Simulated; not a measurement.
**CrClO**

Level of theory: DFT, r²SCAN, scalar-relativistic, collinear spin; plane waves to 500 eV with PAW datasets, Γ-centred 10×8×4 mesh, 0.05 eV Gaussian smearing. The datasets are the program's generated set soft_2.

```cif
data_structure
_symmetry_space_group_name_H-M 'P 1'
_symmetry_Int_Tables_number 1
_cell_length_a 3.1923
_cell_length_b 3.8605
_cell_length_c 8.0297
_cell_angle_alpha 90.000
_cell_angle_beta 90.000
_cell_angle_gamma 90.000
_cell_volume 98.96
loop_
_atom_site_label
_atom_site_type_symbol
_atom_site_fract_x
_atom_site_fract_y
_atom_site_fract_z
_atom_site_occupancy
Cl1 Cl 0.00000 0.50000 0.68451 1
Cl2 Cl 0.50000 0.00000 0.31549 1
Cr1 Cr 0.00000 0.00000 0.10468 1
Cr2 Cr 0.50000 0.50000 0.89532 1
O1 O 0.50000 0.00000 0.94872 1
O2 O 0.00000 0.50000 0.05128 1
```

The chain of runs began from a structure of the Materials Project database, expanded in volume; all values here are this work's own. Such entries can be computed or ordered models and not known phases.

The cell is relaxed to zero pressure at this level.

```json
{
 "Space group": "Pmmn (No. 59)",
 "Volume": "16.49 Å³/atom",
 "Bader charges": "Cl -0.57; Cr 1.78; O -1.21 e"
}
```

**Question.** What does r²SCAN give for the band gap?

**Answer.** 1.57 eV.

**Question.** What does r²SCAN give for the formation energy from the elements (0 K, uncorrected)?

**Answer.** -2.01 eV/atom.

**Question.** Estimate the site spin moments at this level of theory (r²SCAN).

**Answer.** Cr 2.45 μB.

Within 0.6 eV of the edges the projected states are 62 % Cr 3d at the top of the valence band and 73 % Cr 3d at the bottom of the conduction band. The 3d shell leads at both edges but is strongly mixed, between the Mott–Hubbard and the charge-transfer pattern.

Bader charges against formal ones: Cl −0.57 (−1), Cr +1.78 (+3), O −1.21 (−2). The cations give up 59 % of the formal charge; Bader charges stay under formal ones because the anions' density reaches into the cations' basins, the more so the higher the formal charge and the softer the anion.

The run wasn't fully tested for a lower electronic state. Site moments are of spin, integrated over atomic spheres. The structure is built of weakly bound layers, and this functional has no dispersion term, so their spacing and all that hangs on it (volume, the soft elastic constants, low modes, dielectric constants) are poorly given.

Timing: 6 of the runs behind this (inputs of 6 atoms) needed 89 s to 2.5 min of wall time each (median 2.1 min), on 4 threads of Arm Neoverse V2. Launch command: `dft run input.yaml --threads 4 --pin off --max-ram 7168MiB --backend cpu --events-out ev --progress --plain --runs-dir out`. The hosts were shared with other jobs. The program was a development build.
